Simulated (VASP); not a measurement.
# TiNi (P2_1/m) in VASP: electric field gradients with r2SCAN

Aim: the electric field gradients of TiNi with r2SCAN.

Everything below comes from runs of VASP 6.6.1. Logs are shortened: lines on timing, memory, paths and dates and some standing lists are left out, and cuts for length are marked.

## (1) The structure

It takes space group P2_1/m (No. 11, monoclinic). Conventional cell: a = 2.884 Å, b = 4.106 Å, c = 4.667 Å, α = 90.00°, β = 97.94°, γ = 90.00°. Ti (site symmetry m) is surrounded by 7 Ni at 2.51 to 2.62 Å and 2 Ti at 2.88 Å. Ni (site symmetry m) has 7 Ti at 2.51 to 2.62 Å and 4 Ni at 2.61 to 2.88 Å as nearest neighbours.

## (2) Electric field gradients, r2SCAN, collinear spin, ferromagnetic start

INCAR reads:

```
PREC     = Accurate       # precision mode
ENCUT    = 520            # plane-wave cutoff, eV
EDIFF    = 1E-7           # SCF threshold, eV
ISMEAR   = -1             # smearing method
SIGMA    = 0.05           # smearing width, eV
LREAL    = F              # projectors in reciprocal space
LASPH    = T              # aspherical terms in the spheres
NELM     = 150            # most SCF steps
ALGO     = Normal         # electronic algorithm
ISIF     = 2              # what is computed and relaxed
LWAVE    = F              # write WAVECAR
LCHARG   = F              # write CHGCAR
ISPIN    = 2              # spin polarisation
MAGMOM   = 0 0 0.8 0.8    # initial moments
LORBIT   = 11             # projections on sites
LMAXMIX  = 4              # l up to which the mixer works
METAGGA  = R2SCAN         # meta-GGA
LMIXTAU  = T            
LEFG     = T
```

KPOINTS reads:

```
Automatic mesh
0
Gamma
  11 8 7
```

POSCAR reads:

```
TiNi
1.0
    2.8837000000      0.0000000000      0.0000000000
    0.0000000000      4.1062000000      0.0000000000
   -0.6445746915      0.0000000000      4.6226773873
Ti Ni
2 2
Direct
    0.4113000000      0.7500000000      0.7184000000
    0.5887000000      0.2500000000      0.2816000000
    0.9613000000      0.2500000000      0.8252000000
    0.0387000000      0.7500000000      0.1748000000
```

Potentials or basis: VASP PAW PBE potentials, release 64 (Ti_sv, Ni).

Launch:

```bash
$ cat potpaw_PBE.64/Ti_sv/POTCAR potpaw_PBE.64/Ni/POTCAR > POTCAR
$ mpirun -np 1 vasp_std > vasp.out
```

OUTCAR:

```text
PREC = Accurate
   ENCUT = 520
   EDIFF = 1E-7
   ISMEAR = -1
   LREAL = F
   LASPH = T
   NELM = 150
   ISIF = 2
   ISPIN = 2
   LORBIT = 11
   METAGGA = R2SCAN

 ion  position               nearest neighbor table
   1  0.411  0.750  0.718-   4 2.51   3 2.52   3 2.52   4 2.60   3 2.60   3 2.60   4 2.62
   2  0.589  0.250  0.282-   3 2.51   4 2.52   4 2.52   3 2.60   4 2.60   4 2.60   3 2.62
   3  0.961  0.250  0.825-   2 2.51   1 2.52   1 2.52   2 2.60   1 2.60   1 2.60   4 2.61   4 2.61
                             2 2.62
   4  0.039  0.750  0.175-   1 2.51   2 2.52   2 2.52   1 2.60   2 2.60   2 2.60   3 2.61   3 2.61
                             1 2.62

  LATTYP: Found a simple monoclinic cell.
 ALAT       =     2.8837000000
 B/A-ratio  =     1.4239345286
 C/A-ratio  =     1.6185456185
 COS(beta)  =    -0.1381014465

  Lattice vectors:

 A1 = (   2.8837000000,   0.0000000000,   0.0000000000)
 A2 = (   0.0000000000,   4.1062000000,   0.0000000000)
 A3 = (  -0.6445746915,   0.0000000000,   4.6226773873)

Analysis of symmetry for initial positions (statically):
=====================================================================
 Subroutine PRICEL returns:
 Original cell was already a primitive cell.

 Routine SETGRP: Setting up the symmetry group for a
 simple monoclinic supercell.

 Subroutine GETGRP returns: Found  4 space group operations
 (whereof  2 operations were pure point group operations)
 out of a pool of  4 trial point group operations.

The static configuration has the point symmetry S_2 .
 The point group associated with its full space group is C_2h.

Analysis of symmetry for dynamics (positions and initial velocities):
=====================================================================
 Subroutine PRICEL returns:
 Original cell was already a primitive cell.

 Routine SETGRP: Setting up the symmetry group for a
 simple monoclinic supercell.

 Subroutine GETGRP returns: Found  4 space group operations
 (whereof  2 operations were pure point group operations)
 out of a pool of  4 trial point group operations.

The dynamic configuration has the point symmetry S_2 .
 The point group associated with its full space group is C_2h.

Analysis of structural, dynamic, and magnetic symmetry:
=====================================================================
 Subroutine PRICEL returns:
 Original cell was already a primitive cell.

 Routine SETGRP: Setting up the symmetry group for a
 simple monoclinic supercell.

 Subroutine GETGRP returns: Found  4 space group operations
 (whereof  2 operations were pure point group operations)
 out of a pool of  4 trial point group operations.

The overall configuration has the point symmetry S_2 .
 The point group associated with its full space group is C_2h.

 Subroutine INISYM returns: Found  4 space group operations
 (whereof  2 operations are pure point group operations),
 and found     1 'primitive' translations

----------------------------------------------------------------------------------------

                                     Primitive cell

  volume of cell :      54.7373

  direct lattice vectors                    reciprocal lattice vectors
     2.883700000  0.000000000  0.000000000     0.346776710  0.000000000  0.048353686
     0.000000000  4.106200000  0.000000000     0.000000000  0.243534168  0.000000000
    -0.644574692  0.000000000  4.622677387     0.000000000  0.000000000  0.216324852

  length of vectors
     2.883700000  4.106200000  4.667400000     0.350131641  0.243534168  0.216324852

  position of ions in fractional coordinates (direct lattice)
     0.411300000  0.750000000  0.718400000
     0.588700000  0.250000000  0.281600000
     0.961300000  0.250000000  0.825200000
     0.038700000  0.750000000  0.174800000

  ion indices of the primitive-cell ions
   primitive index   ion index
                 1           1
                 2           2
                 3           3
                 4           4

----------------------------------------------------------------------------------------
[... 91 lines left out ...]
  volume/ion in A,a.u.               =      13.68        92.35
  Fermi-wavevector in a.u.,A,eV,Ry     =   1.522175  2.876493 31.524910  2.317015
  Thomas-Fermi vector in A             =   2.630790
   LORBIT       =     11    0 simple, 1 ext, 2 COOP (PROOUT), +10 PAW based schemes
   METAGGA = R2SCAN    functional components
   LHFCALC =     F    Hartree Fock is set to
   AEXX    =    0.0000 exact exchange contribution
   IVDW    =     0    specifies the selected vdW correction
   LEPSILON=     F    determine dielectric tensor
   LRPA    =     F    only Hartree local field effects (RPA)
 spin polarized calculation
  energy-cutoff  :      520.00
  volume of cell :       54.74
 maximum number of plane-waves:      1500
 NGX is ok and might be reduce to    24
   NGX = 11   NGY = 15   NGZ = 17

 number of electron      44.0000010 magnetization       0.0000124

 number of electron      44.0000010 magnetization      -0.0000519

 Free energy of the ion-electron system (eV)
  ---------------------------------------------------
  ext. energy  EPLUGINS =         0.00000000
  ---------------------------------------------------
  free energy    TOTEN  =       -51.39186401 eV

  energy without entropy =      -51.37138608  energy(sigma->0) =      -51.38162504

 E-fermi :   9.1514     XC(G=0): -13.3759

 val. band max:        9.1481128944   @ k =   0.4545   0.3750   0.4286
 cond. band min:       9.1541653643   @ k =  -0.0909   0.1250   0.1429
 fundamental gap:      0.0060524699
 Fermi energy:         9.1513538176

 spin component 1

 k-point     1 :       0.0000    0.0000    0.0000
  band No.  band energies     occupation
      1     -50.3598      1.00000
      2     -50.3178      1.00000
      3     -25.6299      1.00000
      4     -25.6007      1.00000
      5     -25.4673      1.00000
      6     -25.4144      1.00000
[... 709 lines left out ...]
     26      10.7648      0.00000
     27      11.5653      0.00000

 [... further k-points ...]

 spin component 2

 k-point     1 :       0.0000    0.0000    0.0000
  band No.  band energies     occupation
      1     -50.3598      1.00000
      2     -50.3179      1.00000
      3     -25.6300      1.00000
      4     -25.6007      1.00000
      5     -25.4673      1.00000
      6     -25.4144      1.00000
[... 709 lines left out ...]
     26      10.7648      0.00000
     27      11.5654      0.00000

 [... further k-points ...]

------------------------ aborting loop because EDIFF is reached ----------------------------------------

  FORCE on cell =-STRESS in cart. coord.  units (eV):
  Direction    XX          YY          ZZ          XY          YZ          ZX
  --------------------------------------------------------------------------------------
  -------------------------------------------------------------------------------------
  Total       -0.5408734     -1.4383789     -0.8541297      0.0000000      0.0000000     -0.2819484
  in kB      -15.8315130    -42.1017469    -25.0006108      0.0000000      0.0000000     -8.2527081
  external PRESSURE =     -27.6446235 kB  Pullay stress =       0.0000000 kB

 VOLUME and BASIS-vectors are now :
 -----------------------------------------------------------------------------
  energy-cutoff  :      520.00
  volume of cell :       54.74
      direct lattice vectors                 reciprocal lattice vectors
     2.883700000  0.000000000  0.000000000     0.346776710  0.000000000  0.048353686
     0.000000000  4.106200000  0.000000000     0.000000000  0.243534168  0.000000000
    -0.644574692  0.000000000  4.622677387     0.000000000  0.000000000  0.216324852

 POSITION                                       TOTAL-FORCE (eV/Angst)
 -----------------------------------------------------------------------------------
      0.72300      3.07965      3.32093         0.046829      0.000000      0.010954
      1.51612      1.02655      1.30175        -0.046829      0.000000     -0.010954
      2.24020      1.02655      3.81463        -0.079237      0.000000      0.111773
     -0.00107      3.07965      0.80804         0.079237      0.000000     -0.111773
 -----------------------------------------------------------------------------------
    total drift:                               -0.000000     -0.000000      0.000000

  FREE ENERGIE OF THE ION-ELECTRON SYSTEM (eV)
  ---------------------------------------------------
  free  energy   TOTEN  =       -51.3918640099 eV

  energy  without entropy=      -51.3713860777  energy(sigma->0) =      -51.38162504

 Electric field gradients (V/A^2)
---------------------------------------------------------------------
 ion       V_xx      V_yy      V_zz      V_xy      V_xz      V_yz
---------------------------------------------------------------------
   1       9.954    -1.114    -8.840     0.000    -6.591     0.000
   2       9.954    -1.114    -8.840     0.000    -6.591     0.000
   3      21.174    -4.874   -16.300     0.000    -6.039     0.000
   4      21.174    -4.874   -16.300    -0.000    -6.039    -0.000
---------------------------------------------------------------------

 Electric field gradients after diagonalization (V/A^2)
 (convention: |V_zz| > |V_xx| > |V_yy|)
----------------------------------------------------------------------
 ion       V_xx      V_yy      V_zz     asymmetry (V_yy - V_xx)/ V_zz
----------------------------------------------------------------------
   1     -10.921    -1.114    12.035       0.815
   2     -10.921    -1.114    12.035       0.815
   3     -17.249    -4.874    22.123       0.559
   4     -17.249    -4.874    22.123       0.559
----------------------------------------------------------------------

           NMR quadrupolar parameters

 Cq : quadrupolar parameter    Cq=e*Q*V_zz/h
 eta: asymmetry parameters     (V_yy - V_xx)/ V_zz
 Q  : nuclear electric quadrupole moment in mb (millibarn)
----------------------------------------------------------------------
 ion       Cq(MHz)       eta       Q (mb)
----------------------------------------------------------------------
   1       0.029       0.815       1.000
   2       0.029       0.815       1.000
   3       0.053       0.559       1.000
   4       0.053       0.559       1.000
----------------------------------------------------------------------

 total charge

# of ion       s       p       d       tot
------------------------------------------
    1        2.232   6.165   1.803  10.199
    2        2.232   6.165   1.803  10.199
    3        0.598   0.549   8.316   9.462
    4        0.598   0.549   8.316   9.462
--------------------------------------------------
tot          5.659  13.426  20.237  39.323

 magnetization (x)

# of ion       s       p       d       tot
------------------------------------------
    1        0.000  -0.000  -0.000  -0.000
    2        0.000  -0.000  -0.000  -0.000
    3        0.000  -0.000   0.000   0.000
    4        0.000  -0.000   0.000   0.000
--------------------------------------------------
tot          0.000  -0.000  -0.000  -0.000
```

Wall time 15 min (1 thread of Intel Xeon 6975P-C (Granite Rapids), shared host); peak memory 0.52 GiB.

What came out:

| Property | Result |
| --- | --- |
| Free energy | -51.3919 eV |
| Pressure | -2.8 GPa |
| Largest force | 0.137 eV/Å |
| Band gap on the k mesh | none (metal or under the smearing width) |
| Net moment | 0.00 μB per cell |
| Valence electrons inside the program's atomic spheres | Ti 10.20; Ni 9.46 |

Forces in eV/Å, atoms in the order of the input:
```
Ti   0.047  0.000  0.011
Ti  -0.047  0.000 -0.011
Ni  -0.079  0.000  0.112
Ni   0.079  0.000 -0.112
```

Stress tensor (GPa, compression positive):
```
-1.58  0.00 -0.83
 0.00 -4.21  0.00
-0.83  0.00 -2.50
```

Levels at points of the mesh, in eV from the Fermi level:
Spin up:
```tsv
k point	band 19	band 20	band 21	band 22	band 23	band 24	band 25	band 26
(0.00, 0.00, 0.00)	-1.60	-1.45	-0.52	0.28	0.42	0.47	1.17	2.24
(0.00, 0.50, 0.00)	-1.73	-1.73	-0.67	-0.67	0.62	0.62	1.13	1.13
```
Spin down:
```
           k point  band 20  band 21  band 22  band 23  band 24  band 25
(0.00, 0.00, 0.00)    -1.45    -0.52     0.28     0.42     0.47     1.17
(0.00, 0.50, 0.00)    -1.73    -0.67    -0.67     0.62     0.62     1.13
```

Electric field gradients, principal values (V/Å²):
| atom | Vxx | Vyy | Vzz |
| --- | --- | --- | --- |
| 1 Ti | -1.114 | -10.921 | 12.035 |
| 2 Ti | -1.114 | -10.921 | 12.035 |
| 3 Ni | -4.874 | -17.249 | 22.123 |
| 4 Ni | -4.874 | -17.249 | 22.123 |

Caveat: the PAW data sets were made with another functional, which shifts forces and pressure a little.
